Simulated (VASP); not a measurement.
The system is LaSi3Ir.

```
CELL_PARAMETERS angstrom
-2.13900 2.13900 4.91500
2.13900 -2.13900 4.91500
2.13900 2.13900 -4.91500
ATOMIC_POSITIONS crystal
Ir 0.65530 0.65530 0.00000
La 0.00000 0.00000 0.00000
Si 0.41120 0.41120 0.00000
Si 0.26150 0.76150 0.50000
Si 0.76150 0.26150 0.50000
```

* Program: VASP 6.6.1
* Task: relaxation of cell and atoms
* Functional: PBE
* Potentials or basis: VASP PAW PBE potentials, release 64 (Ir, La, Si)
* Cutoff: 600 eV
* k mesh: 7 × 7 × 7
* Occupations: fermi-dirac, width 0.05 eV
* Spin: no spin polarisation

At the start: pressure 2.4 GPa; volume 17.99 Å³/atom.

Task: How do energy, volume and symmetry change on relaxing?

Result: Over 8 steps the energy falls by 3.7 meV/atom and the volume is 18.27 Å³/atom (+1.6 %); space group I4mm (No. 107, to 0.05 Å).

The path:
| step | energy change (eV) | largest force (eV/Å) | pressure (GPa) | volume (Å³) |
| --- | --- | --- | --- | --- |
| 1 | 0.0000 | 0.4509 | 2.41 | 89.95 |
| 2 | 0.0046 | 0.2357 | -3.03 | 93.52 |
| 3 | -0.0164 | 0.1151 | -0.26 | 91.59 |
| 4 | -0.0178 | 0.0527 | 0.00 | 91.37 |
| 5 | -0.0178 | 0.0463 | 0.02 | 91.34 |
| 6 | -0.0181 | 0.0242 | 0.02 | 91.33 |
| 7 | -0.0182 | 0.0334 | 0.02 | 91.33 |
| 8 | -0.0183 | 0.0185 | 0.01 | 91.36 |

Final structure:
```cif
data_structure
_symmetry_space_group_name_H-M 'P 1'
_symmetry_Int_Tables_number 1
_cell_length_a 5.8057
_cell_length_b 5.8057
_cell_length_c 5.8057
_cell_angle_alpha 136.556
_cell_angle_beta 136.556
_cell_angle_gamma 63.121
_cell_volume 91.36
loop_
_atom_site_label
_atom_site_type_symbol
_atom_site_fract_x
_atom_site_fract_y
_atom_site_fract_z
_atom_site_occupancy
Ir1 Ir 0.65371 0.65371 0.00000 1
La1 La 0.99847 0.99847 0.00000 1
Si1 Si 0.41179 0.41179 0.00000 1
Si2 Si 0.26277 0.76277 0.50000 1
Si3 Si 0.76277 0.26277 0.50000 1
```

Time and hardware: the PBE cell relaxation behind this (5 atoms in its input) needed 18 min of wall time on one MPI rank of Intel Xeon Platinum 8375C (Ice Lake). Launch command: `mpirun -np 1 vasp_std > vasp.out`. The host was shared, so the time is rough.
